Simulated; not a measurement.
Runs of the program on CsGeBr3. The structure is trigonal, space group R3m (No. 160). Conventional cell: a = 7.939 Å, b = 7.939 Å, c = 10.005 Å, α = 90.00°, β = 90.00°, γ = 120.00°. Around Cs (site symmetry 3m) lie 12 Br at 3.97 to 4.09 Å. Around Br (site symmetry m) lie 1 Ge at 2.55 Å. Around Ge (site symmetry 3m) lie 3 Br at 2.55 Å. The cell comes from a database or a generator and needn't be the stable form of this composition.

| task | level | spin | cell | points for each segment of the path | gap on the mesh (eV) | pressure (GPa) | relaxed volume (Å³/atom) | largest force (eV/Å) |
| --- | --- | --- | --- | --- | --- | --- | --- | --- |
| band structure | PBEsol | off | as given | 14 | - | -0.7 | - | 0.14 |
| relaxation of cell and atoms | PBEsol | off | relaxed | - | (b) | 0.0 | (a) | - |
| band structure | PBEsol | SOC, no magnetisation | as given | 14 | - | -0.7 | - | 0.15 |
| relaxation of cell and atoms | PBEsol+D3(BJ)-ATM | off | relaxed | - | 1.96 | 0.0 | (c) | - |
| relaxation of cell and atoms | PBEsol+D3(BJ) | off | relaxed | - | 1.95 | 0.0 | 31.26 | - |

Alike in all rows: potentials or basis built-in PAW; k mesh 5 × 5 × 5; cutoff (eV) 420; smearing fermi-dirac 0.05 eV.

Fill in the values left out.

(a) 33.02; (b) 2.01; (c) 31.39.

Caveats: the PAW data sets come from PBE, with cores solved anew for the run's functional, which leaves a small shift of forces and pressure; spin-orbit coupling is left out, which moves the levels of the heavy elements (some runs); odd divisions of the mesh miss points on the zone boundary, where band edges often lie, so the gap on the mesh can be too wide (some runs); the plane-wave basis is chosen anew once the cell has moved, so the energies of steps on either side of that aren't comparable (some runs).

A k mesh can miss the band edges, and rows without SOC leave out spin-orbit coupling on Br, Cs, Ge.

Cost: 5 timed runs behind this (inputs of 5 atoms) took 11 to 71 s of wall time each (median 14 s), on 2 threads of AMD EPYC 9R45 (Zen 5) or Intel Xeon 6975P-C (Granite Rapids). Among them: PBEsol+D3(BJ) cell relaxation, 11 s; PBEsol cell relaxation, 14 s; PBEsol band structure, 19 s; PBEsol band structure with spin-orbit coupling, 71 s. Launch command: `dft run input.yaml --threads 2 --pin off --max-ram 5632MiB --backend cpu --events-out ev --progress --plain --runs-dir out`. Each time covers all that its run computed. The hosts were shared, so the times are rough. The program was a development build.
